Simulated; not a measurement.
Nb2O5: relaxation of cell and atoms with RPBE

Nb2O5:

```
Nb O
1.0
     6.50374   -1.92941    0.00000
     6.50374    1.92941    0.00000
    -0.05884    0.00000    4.01819
Nb O
2 5
Direct
  0.14652 0.14652 0.06806
  0.85348 0.85348 0.93194
  0.31490 0.31490 0.99457
  0.68510 0.68510 0.00543
  0.00000 0.00000 0.00000
  0.14904 0.14904 0.51563
  0.85096 0.85096 0.48437
```

The cell comes from a database or a generator and needn't be the stable form of this composition.

```
Program             : unnamed code
Task                : relaxation of cell and atoms
Functional          : RPBE
Potentials or basis : built-in PAW
Cutoff              : 420 eV (not typed: the program's choice for these potentials)
k mesh              : 5 × 5 × 5
Occupations         : fermi-dirac, width 0.05 eV
Spin                : no spin polarisation
```

```json
{"Relaxed volume": "14.80 Å³/atom", "Relaxed cell": "a = 6.793 Å, b = 6.793 Å, c = 4.120 Å, α = 90.57°, β = 90.57°, γ = 33.02°", "Space group after relaxing (to 0.05 Å)": "C2/m (No. 12)", "Energy gained by relaxing": "6.6 meV/atom", "Ionic steps": "9", "Pressure after relaxing": "0.0 GPa", "Largest force after relaxing": "0.007 eV/Å", "Band gap on the k mesh": "2.65 eV, indirect (least direct gap 3.08 eV)"}
```

Forces on the atoms (eV/Å):
```
Nb   0.007  0.000 -0.001
Nb  -0.007  0.000  0.001
O    0.002  0.000  0.000
O   -0.002  0.000  0.000
O    0.000  0.000  0.000
O   -0.002  0.000  0.001
O    0.002  0.000 -0.001
```

The path:
```csv
step,energy change (eV),largest force (eV/Å),volume (Å³)
1,0.0000,0.5820,100.84
2,-0.0206,0.4142,102.40
3,-0.0269,0.2646,102.54
4,-0.0347,0.0620,103.29
5,-0.0360,0.0154,103.33
6,-0.0361,0.0042,103.34
7,-0.0457,0.0034,103.34
8,-0.0452,0.0070,103.61
9,-0.0460,0.0069,103.61
```

Final structure:
```
CELL_PARAMETERS angstrom
6.51336 -1.93068 0.01297
6.51336 1.93068 0.01297
-0.05091 0.00000 4.11933
ATOMIC_POSITIONS crystal
Nb 0.14591 0.14591 0.07366
Nb 0.85409 0.85409 0.92634
O 0.31552 0.31552 0.99611
O 0.68448 0.68448 0.00389
O 0.00000 0.00000 0.00000
O 0.14670 0.14670 0.50227
O 0.85330 0.85330 0.49773
```

Levels at points of the mesh, in eV from the valence-band top:
| k point | band 25 | band 26 | band 27 | band 28 | band 29 | band 30 | band 31 | band 32 |
| --- | --- | --- | --- | --- | --- | --- | --- | --- |
| (0.00, 0.00, 0.00) | -1.12 | -0.99 | -0.74 | -0.72 | 2.84 | 3.37 | 3.60 | 4.71 |

It took 19 s on 4 threads of Arm Neoverse V2 (shared host), peak memory 0.48 GiB.

Caveat: odd divisions of the mesh miss points on the zone boundary, where band edges often lie, so the gap on the mesh can be too wide; the plane-wave basis is chosen anew once the cell has moved, so the energies of steps on either side of that aren't comparable; the pressure holds a Pulay correction of +0.5 GPa for the finite cutoff; the PAW data sets come from PBE, with cores solved anew for the run's functional, which leaves a small shift of forces and pressure. A k mesh can miss the band edges.
